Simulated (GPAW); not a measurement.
CaSe:

```
CELL_PARAMETERS angstrom
0.00000 3.30000 3.30000
3.30000 0.00000 3.30000
3.30000 3.30000 0.00000
ATOMIC_POSITIONS crystal
Se 0.25000 0.25000 0.25000
Ca 0.00000 0.00000 0.00000
```

The cell comes from a database or a generator and needn't be the stable form of this composition.

* Program: GPAW 26.7.0
* Task: relaxation of cell and atoms
* Functional: BLYP
* Dispersion: D4
* Potentials or basis: PAW data sets generated in the run's folder for this functional
* Cutoff: 600 eV
* Basis: pw
* k mesh: 7 × 7 × 7
* Occupations: gaussian, width 0.05 eV
* Spin: no spin polarisation

At the start: pressure -1.2 GPa; volume 35.94 Å³/atom.

Task: How do energy, volume and symmetry change on relaxing?

Result: Over 5 steps the energy falls by 4.6 meV/atom and the volume is 34.75 Å³/atom (-3.3 %); space group F-43m (No. 216, to 0.05 Å).

Step by step:
```csv
step,energy change (eV),largest force (eV/Å),pressure (GPa),volume (Å³)
1,0.0000,0.0000,-1.18,71.87
2,-0.0019,0.0000,-1.06,71.59
3,-0.0049,0.0000,-0.82,71.06
4,-0.0078,0.0000,-0.50,70.33
5,-0.0092,0.0000,-0.10,69.50
```

Final structure:
```cif
data_structure
_symmetry_space_group_name_H-M 'P 1'
_symmetry_Int_Tables_number 1
_cell_length_a 4.6150
_cell_length_b 4.6150
_cell_length_c 4.6150
_cell_angle_alpha 60.000
_cell_angle_beta 60.000
_cell_angle_gamma 60.000
_cell_volume 69.50
loop_
_atom_site_label
_atom_site_type_symbol
_atom_site_fract_x
_atom_site_fract_y
_atom_site_fract_z
_atom_site_occupancy
Se1 Se 0.25000 0.25000 0.25000 1
Ca1 Ca 0.00000 0.00000 0.00000 1
```

Caveat: the real-space grid changes only in steps as the cell moves.

The BLYP+D4 cell relaxation behind this (2 atoms in its input) took 91 s on one thread of Arm Neoverse V2. The host was shared with other jobs.
